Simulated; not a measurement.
# AlAs (F-43m): notebook

Runs on AlAs. Level: BLYP+D4. Tasks: single point, equation of state.

Everything below comes from runs of the program. Logs are shortened: lines on timing, memory, paths and dates and some standing lists are left out, and cuts for length are marked.

### 1 The structure

The structure is cubic, space group F-43m (No. 216). The conventional cell has a = 5.661 Å, b = 5.661 Å, c = 5.661 Å, α = 90.00°, β = 90.00°, γ = 90.00°. Around As (site symmetry -43m) lie 4 Al at 2.45 Å. Al (site symmetry -43m) is surrounded by 4 As at 2.45 Å.

### 2 Single point, BLYP+D4, 21.31 Å³/atom (volume scaled by 0.94)

input.yaml reads:

```yaml
crystal:
  lattice:
    - [0.0, 2.7726205221, 2.7726205221]
    - [2.7726205221, 0.0, 2.7726205221]
    - [2.7726205221, 2.7726205221, 0.0]
  atoms:
    - { symbol: As, position: [0.75, 0.75, 0.75] }
    - { symbol: Al, position: [0.0, 0.0, 0.0] }
hamiltonian:
  xc: blyp
  pseudopotentials: { kind: paw }
  dispersion: d4
kpoints:
  mp_grid: { grid: [8, 8, 8] }
scf:
  occupations: { method: fermi_dirac, width: 0.05 }
output:
  forces: true
  stress: true
  eigenvalues: true
```

Potentials or basis: built-in PAW.

The run is started by

```console
> dft run input.yaml --threads 2 --pin off --max-ram 5120MiB --backend cpu --events-out ev --progress --plain --runs-dir out
```

The program printed:

```text
Warning: RAYON_NUM_THREADS=2 ignored (pool sized by the plan → 2); use --threads N
Engine: dft, x86_64-unknown-linux-gnu
Pseudopotentials: kind: paw
Pseudopotential: As, paw, valence charge 15, recommended cutoff 420 eV (normal), As.paw
Pseudopotential: Al, paw, valence charge 3, recommended cutoff 420 eV (normal), Al.paw
Functional definition: BLYP
  parameter beta = 0.0042
  parameter a = 0.04918
  parameter b = 0.132
  parameter c = 0.2533
  parameter d = 0.349
  exchange = b88_x(beta = beta)
  correlation = lyp_c(a = a, b = b, c = c, d = d)
Crystal: 2 atoms, lattice volume = 42.629 Å³
Basis set: ecut = 420 eV, 869 PW (Γ), exchange–correlation on 54×54×54 points (8 copies of the dense FFT grid, shifted against one another)
Bands: 13, of which v1, the nominal top of the filled ones, is band 9 counted from 1 (8 counted from 0)
Symmetry: 24 space group operations
Space group: F-43m (ITA 216), of the structure as read, at distance tolerance 3.5e-5 Å
k-points: 29 of 512 (time reversal used)
Non-local potential: As, projectors of the file, l = 0: 2, l = 1: 2, l = 2: 3, l = 3: 1
Non-local potential: Al, projectors of the file, l = 0: 2, l = 1: 2, l = 2: 1
PAW form: soft (Blöchl's): semilocal exchange-correlation on the pseudo side does not see the compensation charge
PAW frozen core: As, regenerated for the run's functional, and the local potential with it (the file was generated under x = pbe(κ = 0.804, μ = 0.2195149727645171), c = pbe(β = 0.06672455060314922))
PAW frozen core: Al, regenerated for the run's functional, and the local potential with it (the file was generated under x = pbe(κ = 0.804, μ = 0.2195149727645171), c = pbe(β = 0.06672455060314922))
PAW one-centre angular grid: As, 590 points (default); XC on 64 Gauss nodes
PAW one-centre angular grid: Al, 110 points (default); XC on 64 Gauss nodes
Initial density: superposition of atomic densities (neutral atoms: chi_scale 0, normalization atom), corrected by the library's trained network
Initial wavefunctions: pseudopotential atomic-orbital guess
Functional: x = b88, c = lyp
SCF iter   1: F=—  HF=-5409.880891 eV  |F-HF|=—  |Δ(HF+E_count)|=         —  Δρ=5.46e-3  dr2=1.66e-2  ethr=1.77e-3  ⟨swp⟩=5.5  Hψ=2298  notcnv=0
preconditioner: auto → none  [insulator: Δε(μ)=1.688 eV  Ē_g=10.381 eV  σ=0.050 eV  W_gap=1.00  n_scr=14 (ndim 8)  ℏωp=16.1 eV  f_vac=0.002  D(μ)=0.00/eV (n_scr^D=0)  ε∞_Penn≈3.4]
SCF iter   2: F=—  HF=-5409.874591 eV  |F-HF|=—  |Δ(HF+E_count)|=   6.30e-3  Δρ=1.71e-3  dr2=1.20e-3  ethr=9.24e-5  ⟨swp⟩=2.5  Hψ=807  notcnv=0
SCF iter   3: F=—  HF=-5409.874003 eV  |F-HF|=—  |Δ(HF+E_count)|=   5.87e-4  Δρ=4.98e-4  dr2=1.12e-4  ethr=6.68e-6  ⟨swp⟩=2.0  Hψ=631  notcnv=0
SCF iter   4: F=—  HF=-5409.873952 eV  |F-HF|=—  |Δ(HF+E_count)|=   5.15e-5  Δρ=1.25e-4  dr2=2.96e-6  ethr=6.24e-7  ⟨swp⟩=2.0  Hψ=638  notcnv=0
SCF iter   5: F=—  HF=-5409.873970 eV  |F-HF|=—  |Δ(HF+E_count)|=   1.79e-5  Δρ=2.29e-5  dr2=1.13e-7  ethr=1.64e-8  ⟨swp⟩=2.0  Hψ=638  notcnv=0
SCF iter   6: F=-5409.873970 eV  HF=-5409.873970 eV  |F-HF|=6.22e-10  |Δ(HF+E_count)|=   1.71e-7  Δρ=1.95e-6  dr2=1.05e-9  ethr=5.56e-10  ⟨swp⟩=5.0  Hψ=1701  notcnv=0
SCF 1 converged in 6 iterations: F = -5409.873970 eV  dr2 = 1.05e-9
SCF converged after 6 iterations
Free energy (F): -5409.873970 eV
Harris-Foulkes:  -5409.873970 eV  (|F-HF|=6.22e-10)
Internal energy: -5409.873970 eV  (E = F + TS)
E sigma→0 (E₀):  -5409.873970 eV
Fermi energy:    8.270618 eV
--- Per-component energies (eV) ---
  E_band       = -247.054082
  E_kinetic    = 129.972579
  E_local      = -2068.228503  (includes V_loc(G=0)·N_el)
  E_nonlocal   = -661.646393
  E_hartree    = 1115.953344
  E_xc         = -118.142595
  E_vxc        = -106.825123  (∫ρ·V_xc dr)
  E_paw        = -2319.936863  (= ΣΔE_a)
  E_vpaw       = 227.767943  (= ΣTr[D̂ρ^β])
  E_aug_tail   = 0.000005  (compensation charges beyond the density's cutoff)
  E_ewald      = -1486.685087
  E_disp       = -1.368145  (pairwise vdW)
  E_core_change = 0.207687  (= ΣΔE_core)
  E_smearing   = -0.000000  (= −TS)
  E_closure    = -0.000000  (closes the sum)
  Σ components = -5409.873970   (vs F -5409.873970, Δ=0.00e0)
--- Forces (eV/Å), atoms counted from 1 ---
  atom   1  As     0.00000000    -0.00000000    -0.00000000
  atom   2  Al    -0.00000000     0.00000000     0.00000000
  max |Σ_I F_I| component: 2.12e-16 eV/Å
--- Stress (GPa, compression-positive) ---
        5.078029      -0.000000      -0.000000
       -0.000000       5.078029       0.000000
       -0.000000       0.000000       5.078029
  P = ⅓ Tr σ = 5.0780 GPa (50.780 kbar)
--- Band table (eV; the first three rows and the last of 29) ---
  k-point 0: bands = ["-26.8559", "-26.8559", "-26.8559", "-26.8422", "-26.8422", "-4.7424", "7.4616", "7.4616", "7.4616", "10.0607", "11.9791", "11.9791", "11.9791"]
  k-point 1: bands = ["-26.8558", "-26.8557", "-26.8557", "-26.8422", "-26.8422", "-4.5803", "6.0556", "7.2966", "7.2966", "10.7036", "12.2714", "12.2714", "12.4761"]
  k-point 2: bands = ["-26.8557", "-26.8553", "-26.8553", "-26.8421", "-26.8421", "-4.1293", "4.0240", "6.9698", "6.9698", "10.4298", "12.6155", "12.6155", "14.3973"]
  k-point 28: bands = ["-26.8555", "-26.8549", "-26.8534", "-26.8425", "-26.8415", "-2.5961", "2.2519", "4.1561", "4.5494", "12.0210", "13.4569", "13.5350", "13.7797"]
```

Run time: 3.4 s. Hardware: 2 threads of Intel Xeon at 2.50GHz (Skylake/Cascade Lake), shared host; peak memory 0.33 GiB.

What came out:

- Free energy: -5409.8740 eV
- Pressure: 5.1 GPa
- Band gap on the k mesh: 1.60 eV, indirect (least direct gap 2.60 eV)

Caveat: the PAW data sets come from PBE, with cores solved anew for the run's functional, which leaves a small shift of forces and pressure.

### 3 Single point, BLYP+D4, 21.77 Å³/atom (volume scaled by 0.96)

Changes to input.yaml since step 2:

```diff
@@ -2,5 +2,5 @@
   lattice:
-    - [0.0, 2.7726205221, 2.7726205221]
-    - [2.7726205221, 0.0, 2.7726205221]
-    - [2.7726205221, 2.7726205221, 0.0]
+    - [0.0, 2.7921466621, 2.7921466621]
+    - [2.7921466621, 0.0, 2.7921466621]
+    - [2.7921466621, 2.7921466621, 0.0]
   atoms:
```

Potentials or basis: built-in PAW.

The run is started by

```console
> dft run input.yaml --threads 2 --pin off --max-ram 5120MiB --backend cpu --events-out ev --progress --plain --runs-dir out
```

Wall time 3.3 s (2 threads of Intel Xeon at 2.50GHz (Skylake/Cascade Lake), shared host); peak memory 0.33 GiB.

The run converged. Its results:

| Item | Value |
| --- | --- |
| Free energy | -5409.8973 eV |
| Pressure | 3.2 GPa |
| Band gap on the k mesh | 1.64 eV, indirect (least direct gap 2.42 eV) |

Caveat: the PAW data sets come from PBE, with cores solved anew for the run's functional, which leaves a small shift of forces and pressure.

### 4 Single point, BLYP+D4, 22.22 Å³/atom (volume scaled by 0.98)

Changes to input.yaml since step 3:

```diff
@@ -2,5 +2,5 @@
   lattice:
-    - [0.0, 2.7921466621, 2.7921466621]
-    - [2.7921466621, 0.0, 2.7921466621]
-    - [2.7921466621, 2.7921466621, 0.0]
+    - [0.0, 2.8114034545, 2.8114034545]
+    - [2.8114034545, 0.0, 2.8114034545]
+    - [2.8114034545, 2.8114034545, 0.0]
   atoms:
```

The run is started by

```console
> dft run input.yaml --threads 2 --pin off --max-ram 5120MiB --backend cpu --events-out ev --progress --plain --runs-dir out
```

It took 3.6 s on 2 threads of Intel Xeon at 2.50GHz (Skylake/Cascade Lake), shared host; peak memory 0.33 GiB.

The run converged. Its results:

```yaml
Free_energy: -5409.9104 eV
Pressure: 1.5 GPa
Band_gap_on_the_k_mesh: 1.67 eV, indirect (least direct gap 2.24 eV)
```

Caveat: the PAW data sets come from PBE, with cores solved anew for the run's functional, which leaves a small shift of forces and pressure.

### 5 Single point, BLYP+D4, 22.67 Å³/atom

Changes to input.yaml since step 4:

```diff
@@ -2,5 +2,5 @@
   lattice:
-    - [0.0, 2.8114034545, 2.8114034545]
-    - [2.8114034545, 0.0, 2.8114034545]
-    - [2.8114034545, 2.8114034545, 0.0]
+    - [0.0, 2.8304, 2.8304]
+    - [2.8304, 0.0, 2.8304]
+    - [2.8304, 2.8304, 0.0]
   atoms:
@@ -20 +20,5 @@
   eigenvalues: true
+  write_density: true
+  write_potential: true
+  elf: true
+  volumetric_format: npy
```

The run is started by

```console
> dft run input.yaml --threads 2 --pin off --max-ram 5120MiB --backend cpu --events-out ev --progress --plain --runs-dir out
```

Wall time 4.5 s (2 threads of Intel Xeon at 2.50GHz (Skylake/Cascade Lake), shared host); peak memory 0.34 GiB.

The run converged. Its results:

```yaml
Free_energy: -5409.9145 eV
Pressure: 0.0 GPa
Band_gap_on_the_k_mesh: 1.70 eV, indirect (least direct gap 2.08 eV)
```

Caveat: the PAW data sets come from PBE, with cores solved anew for the run's functional, which leaves a small shift of forces and pressure.

### 6 Single point, BLYP+D4, 23.13 Å³/atom (volume scaled by 1.02)

Changes to input.yaml since step 5:

```diff
@@ -2,5 +2,5 @@
   lattice:
-    - [0.0, 2.8304, 2.8304]
-    - [2.8304, 0.0, 2.8304]
-    - [2.8304, 2.8304, 0.0]
+    - [0.0, 2.8491449171, 2.8491449171]
+    - [2.8491449171, 0.0, 2.8491449171]
+    - [2.8491449171, 2.8491449171, 0.0]
   atoms:
@@ -20,5 +20 @@
   eigenvalues: true
-  write_density: true
-  write_potential: true
-  elf: true
-  volumetric_format: npy
```

Potentials or basis: built-in PAW.

The run is started by

```console
> dft run input.yaml --threads 2 --pin off --max-ram 5120MiB --backend cpu --events-out ev --progress --plain --runs-dir out
```

It took 3.4 s on 2 threads of Intel Xeon at 2.50GHz (Skylake/Cascade Lake), shared host; peak memory 0.33 GiB.

The run converged. Its results:

| Quantity | Value |
| --- | --- |
| Free energy | -5409.9104 eV |
| Pressure | -1.4 GPa |
| Band gap on the k mesh | 1.73 eV, indirect (least direct gap 1.91 eV) |

Caveat: the PAW data sets come from PBE, with cores solved anew for the run's functional, which leaves a small shift of forces and pressure.

### 7 Single point, BLYP+D4, 23.58 Å³/atom (volume scaled by 1.04)

Changes to input.yaml since step 6:

```diff
@@ -2,5 +2,5 @@
   lattice:
-    - [0.0, 2.8491449171, 2.8491449171]
-    - [2.8491449171, 0.0, 2.8491449171]
-    - [2.8491449171, 2.8491449171, 0.0]
+    - [0.0, 2.8676463766, 2.8676463766]
+    - [2.8676463766, 0.0, 2.8676463766]
+    - [2.8676463766, 2.8676463766, 0.0]
   atoms:
```

The run is started by

```console
> dft run input.yaml --threads 2 --pin off --max-ram 5120MiB --backend cpu --events-out ev --progress --plain --runs-dir out
```

It took 3.1 s on 2 threads of Intel Xeon at 2.50GHz (Skylake/Cascade Lake), shared host; peak memory 0.34 GiB.

It converged, with:

- Free energy: -5409.8989 eV
- Pressure: -2.6 GPa
- Band gap on the k mesh: 1.76 eV, direct

Caveat: the PAW data sets come from PBE, with cores solved anew for the run's functional, which leaves a small shift of forces and pressure.

### 8 Single point, BLYP+D4, 24.04 Å³/atom (volume scaled by 1.06)

Changes to input.yaml since step 7:

```diff
@@ -2,5 +2,5 @@
   lattice:
-    - [0.0, 2.8676463766, 2.8676463766]
-    - [2.8676463766, 0.0, 2.8676463766]
-    - [2.8676463766, 2.8676463766, 0.0]
+    - [0.0, 2.8859121326, 2.8859121326]
+    - [2.8859121326, 0.0, 2.8859121326]
+    - [2.8859121326, 2.8859121326, 0.0]
   atoms:
```

The run is started by

```console
> dft run input.yaml --threads 2 --pin off --max-ram 5120MiB --backend cpu --events-out ev --progress --plain --runs-dir out
```

It took 3.2 s on 2 threads of Intel Xeon at 2.50GHz (Skylake/Cascade Lake), shared host; peak memory 0.34 GiB.

It converged, with:

```
Free energy            : -5409.8808 eV
Pressure               : -3.7 GPa
Band gap on the k mesh : 1.60 eV, direct
```

Caveat: the PAW data sets come from PBE, with cores solved anew for the run's functional, which leaves a small shift of forces and pressure.

### 9 Equation of state, BLYP+D4

Potentials or basis: built-in PAW.

No new run: the results of the series are fitted here.

Results:

| Item | Value |
| --- | --- |
| Equilibrium volume | 22.66 Å³/atom |
| Bulk modulus | 72 GPa |
| Pressure derivative of the bulk modulus | 4.4 |

Energy against volume, from the lowest point:
| volume (Å³/atom) | energy (meV/atom) |
| --- | --- |
| 21.314 | 20.26 |
| 21.768 | 8.61 |
| 22.221 | 2.04 |
| 22.675 | 0.00 |
| 23.128 | 2.07 |
| 23.582 | 7.80 |
| 24.035 | 16.84 |

Caveat: the potentials were made for another functional, which shifts forces and pressure.
